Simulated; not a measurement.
# CdHOF: energy from the work of forces and stress

```
CELL_PARAMETERS angstrom
3.53436 0.00000 0.00000
0.00000 4.84469 0.00000
-0.00816 0.00000 5.62795
ATOMIC_POSITIONS crystal
Cd 0.74776 0.75453 0.73337
Cd 0.25224 0.25453 0.26663
H 0.74970 0.68417 0.27240
H 0.25030 0.18417 0.72760
O 0.24816 0.02155 0.61969
O 0.75184 0.52155 0.38031
F 0.24887 0.47975 0.89420
F 0.75113 0.97975 0.10580
```

Theory: DFT PBE, scalar-relativistic, plane waves, PAW.

Settings: cutoff 420 eV, Γ-centred mesh 8×6×6 on the computed 8-atom cell, Gaussian smearing of 0.02 eV; no spin polarisation.

At the start the stress (GPa, compression positive, xx yy zz yz xz xy) is -0.85 -0.48 -0.58 0.00 0.01 0.00 and the forces (eV/Å) are Cd1 (0.02, 0.03, -0.06); Cd2 (-0.02, 0.03, 0.06); H3 (0.02, -0.20, 0.12); H4 (-0.02, -0.20, -0.12); O5 (0.02, 0.11, 0.12); O6 (-0.02, 0.11, -0.12); F7 (0.01, 0.06, -0.01); F8 (-0.01, 0.06, 0.01). Each variant moves atoms by u and then strains the cell by ε, so an atom ends at (r + u)(1 + ε); shears are tensor components, each standing twice in ε. The starting volume is 96.37 Å³.

Variant 1: strain (xx yy zz yz xz xy, %) 2.18 5.11 5.25 -0.21 -0.53 0.59, moves (Å) Cd1 (0.044, 0.174, 0.111); Cd2 (-0.104, 0.027, 0.065); H3 (0.100, -0.010, -0.201); H4 (0.024, -0.022, 0.051); O5 (-0.103, 0.038, 0.031); O6 (0.038, -0.007, 0.062); F7 (0.055, -0.017, -0.076); F8 (-0.054, -0.182, -0.043). There the stress is -5.48 -10.08 -10.32 3.39 -0.11 -0.95 GPa and the forces (eV/Å) are Cd1 (-0.36, -0.92, -1.15); Cd2 (0.44, 0.42, 0.43); H3 (-0.53, -2.20, 3.21); H4 (-0.38, -0.34, -0.83); O5 (0.80, 0.50, 0.57); O6 (-0.05, 2.17, -3.34); F7 (0.00, 0.14, 0.30); F8 (0.08, 0.24, 0.81).

Variant 2: strain (xx yy zz yz xz xy, %) -2.15 -1.09 -3.03 0.00 0.12 0.00, moves (Å) Cd1 (0.047, -0.042, -0.358); Cd2 (-0.047, -0.042, 0.358); H3 (-0.020, 0.101, -0.097); H4 (0.020, 0.101, 0.097); O5 (-0.180, -0.111, -0.126); O6 (0.180, -0.111, 0.126); F7 (-0.105, 0.052, 0.153); F8 (0.105, 0.052, -0.153). There the stress is 15.33 10.53 14.66 0.00 -6.27 0.00 GPa and the forces (eV/Å) are Cd1 (-2.67, 1.28, 6.01); Cd2 (2.67, 1.28, -6.01); H3 (0.99, -2.53, 1.19); H4 (-0.99, -2.53, -1.19); O5 (3.08, 2.24, 5.87); O6 (-3.08, 2.24, -5.87); F7 (0.46, -0.99, -0.85); F8 (-0.46, -0.99, 0.85).

Variant 3: strain (xx yy zz yz xz xy, %) 5.83 5.45 2.64 0.11 0.67 1.30, moves (Å) Cd1 (-0.051, 0.086, -0.042); Cd2 (0.031, 0.123, -0.074); H3 (0.028, 0.056, -0.087); H4 (0.323, 0.015, -0.109); O5 (-0.110, 0.043, 0.002); O6 (-0.172, -0.120, 0.473); F7 (0.019, -0.193, -0.060); F8 (-0.069, -0.012, -0.104). There the stress is -7.73 -9.91 -12.05 6.89 0.16 -2.82 GPa and the forces (eV/Å) are Cd1 (0.06, 0.90, 0.54); Cd2 (-0.17, -0.17, 0.88); H3 (-0.71, -1.40, 2.51); H4 (-2.10, -1.62, -0.85); O5 (1.94, 1.24, 0.26); O6 (0.75, 1.37, -5.04); F7 (0.16, 0.52, 0.95); F8 (0.07, -0.84, 0.76).

Variant 4: strain (xx yy zz yz xz xy, %) -1.67 -0.18 0.43 3.00 -0.94 -0.79, moves (Å) Cd1 (-0.007, 0.011, -0.015); Cd2 (-0.012, -0.011, 0.010); H3 (-0.016, -0.035, -0.001); H4 (0.005, -0.006, 0.006); O5 (0.038, 0.013, 0.008); O6 (-0.004, 0.049, 0.009); F7 (0.012, -0.011, -0.008); F8 (-0.015, -0.009, -0.010). There the stress is 1.02 4.31 2.65 -7.11 0.58 0.11 GPa and the forces (eV/Å) are Cd1 (0.24, -0.23, 0.00); Cd2 (-0.06, 0.21, -0.15); H3 (-0.03, 3.22, -2.67); H4 (0.11, -0.58, -0.47); O5 (-0.31, 0.71, 0.62); O6 (0.10, -3.63, 2.80); F7 (-0.08, -0.07, -0.03); F8 (0.02, 0.38, -0.11).

Question: Estimate each change of free energy from forces and stresses by the trapezoid rule along the path (r + tu)(1 + tε), t from 0 to 1, and compare with the computed change.

Answer: The derivative of the energy along the path is −F·u(1 + tε) for the atoms and −V σ(1 + tε)⁻¹ : ε for the cell, with F, σ and V taken at t (σ positive in compression; 1 eV/Å³ = 160.2 GPa). Averaging t = 0 and t = 1 gives, in meV per atom:
```tsv
variant	work on atoms	work on cell	sum	computed
1	94.1	51.3	145.4	168.6
2	552.2	31.2	583.3	581.1
3	267.2	59.2	326.3	451.1
4	15.3	16.5	31.8	30.1
```

The rule is exact for a quadratic energy surface and overshoots a term ct³ by c/2, so the difference between the last two columns measures the net anharmonic part along the path (terms of opposite sign can cancel, and the finite basis adds a little): 0 to 28 % here. The largest difference belongs to a path far outside the harmonic range.

Cost: 5 runs of about 4.6 core-minutes in all, on Intel Xeon Processor @ 2.70GHz (shared hosts).